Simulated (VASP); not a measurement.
Input of a VASP 6.6.1 run:

POSCAR

```
MgF2
1.0
    4.9368700000      0.0000000000      0.0000000000
    0.0000000000      4.9368700000      0.0000000000
    0.0000000000      0.0000000000      4.9368700000
Mg F
4 8
Direct
    0.0000000000      0.5000000000      0.5000000000
    0.5000000000      0.5000000000      0.0000000000
    0.5000000000      0.0000000000      0.5000000000
    0.0000000000      1.0000000000      0.0000000000
    0.3404000000      0.1596000000      0.8404000000
    0.1596000000      0.8404000000      0.3404000000
    0.8404000000      0.3404000000      0.1596000000
    0.6596000000      0.6596000000      0.6596000000
    0.3404000000      0.3404000000      0.3404000000
    0.1596000000      0.6596000000      0.8404000000
    0.8404000000      0.1596000000      0.6596000000
    0.6596000000      0.8404000000      0.1596000000
```

File INCAR.step1:

```
SYSTEM = MgF2
PREC = Accurate
ENCUT = 520
EDIFF = 1E-6
ISMEAR = 0
SIGMA = 0.02
LREAL = .FALSE.
LASPH = .TRUE.
NELM = 100
ALGO = Normal
ISIF = 2
LWAVE = .FALSE.
LCHARG = .TRUE.
GGA = PS
NBANDS = 44
```

KPOINTS.step1

```
regular mesh
0
G
  4 4 4
  0 0 0
```

The input INCAR.step2:

```
SYSTEM = MgF2
PREC = Accurate
ENCUT = 520
EDIFF = 1E-6
ISMEAR = 0
SIGMA = 0.05
LREAL = .FALSE.
LASPH = .TRUE.
NELM = 100
ALGO = Normal
ISIF = 2
LWAVE = .FALSE.
LCHARG = .FALSE.
GGA = PS
NBANDS = 44
ICHARG = 11
```

The input KPOINTS.step2:

```
path GXMGRX,MR
15
line-mode
reciprocal
 0.0000000000  0.0000000000  0.0000000000  G
 0.0000000000  0.5000000000  0.0000000000  X

 0.0000000000  0.5000000000  0.0000000000  X
 0.5000000000  0.5000000000  0.0000000000  M

 0.5000000000  0.5000000000  0.0000000000  M
 0.0000000000  0.0000000000  0.0000000000  G

 0.0000000000  0.0000000000  0.0000000000  G
 0.5000000000  0.5000000000  0.5000000000  R

 0.5000000000  0.5000000000  0.5000000000  R
 0.0000000000  0.5000000000  0.0000000000  X

 0.5000000000  0.5000000000  0.0000000000  M
 0.5000000000  0.5000000000  0.5000000000  R
```

Potentials or basis: VASP PAW PBE potentials, release 64 (Mg, F).

Run with:

```sh
$ cat potpaw_PBE.64/Mg/POTCAR potpaw_PBE.64/F/POTCAR > POTCAR
$ cp INCAR.step1 INCAR
$ cp KPOINTS.step1 KPOINTS
$ mpirun -np 1 vasp_std > vasp.out
$ cp INCAR.step2 INCAR
$ cp KPOINTS.step2 KPOINTS
$ mpirun -np 1 vasp_std > vasp.out
```

Q: Predict the band gap on the k mesh.

A: 6.86 eV, direct.

Q: Predict the band gap along the path.

A: 6.86 eV, direct.

Levels at the corners of the path, in eV from the valence-band top:
| point | band 29 | band 30 | band 31 | band 32 | band 33 | band 34 | band 35 | band 36 |
| --- | --- | --- | --- | --- | --- | --- | --- | --- |
| Γ | -0.30 | 0.00 | 0.00 | 0.00 | 6.86 | 12.54 | 12.54 | 12.54 |
| X | -0.30 | -0.30 | -0.06 | -0.06 | 9.16 | 9.16 | 12.91 | 12.91 |
| X | -0.30 | -0.30 | -0.06 | -0.06 | 9.16 | 9.16 | 12.91 | 12.91 |
| M | -0.28 | -0.28 | -0.28 | -0.28 | 10.73 | 10.73 | 10.73 | 10.73 |
| M | -0.28 | -0.28 | -0.28 | -0.28 | 10.73 | 10.73 | 10.73 | 10.73 |
| Γ | -0.30 | 0.00 | 0.00 | 0.00 | 6.86 | 12.54 | 12.54 | 12.54 |
| Γ | -0.30 | 0.00 | 0.00 | 0.00 | 6.86 | 12.54 | 12.54 | 12.54 |
| R | -0.51 | -0.51 | -0.51 | -0.51 | 11.86 | 11.86 | 11.86 | 11.86 |
| R | -0.51 | -0.51 | -0.51 | -0.51 | 11.86 | 11.86 | 11.86 | 11.86 |
| X | -0.30 | -0.30 | -0.06 | -0.06 | 9.16 | 9.16 | 12.91 | 12.91 |
| M | -0.28 | -0.28 | -0.28 | -0.28 | 10.73 | 10.73 | 10.73 | 10.73 |
| R | -0.51 | -0.51 | -0.51 | -0.51 | 11.86 | 11.86 | 11.86 | 11.86 |

Caveat: the log is that of the step along the path at fixed density, whose energy, stress, charges and moments have no meaning. Expect the measured gap to be larger: semilocal functionals such as PBEsol lack the derivative discontinuity.

The PBEsol band structure behind this (12 atoms in its input) took 2.7 min of wall time on one MPI rank of AMD EPYC 9R45 (Zen 5). The host was shared, so the time is rough.
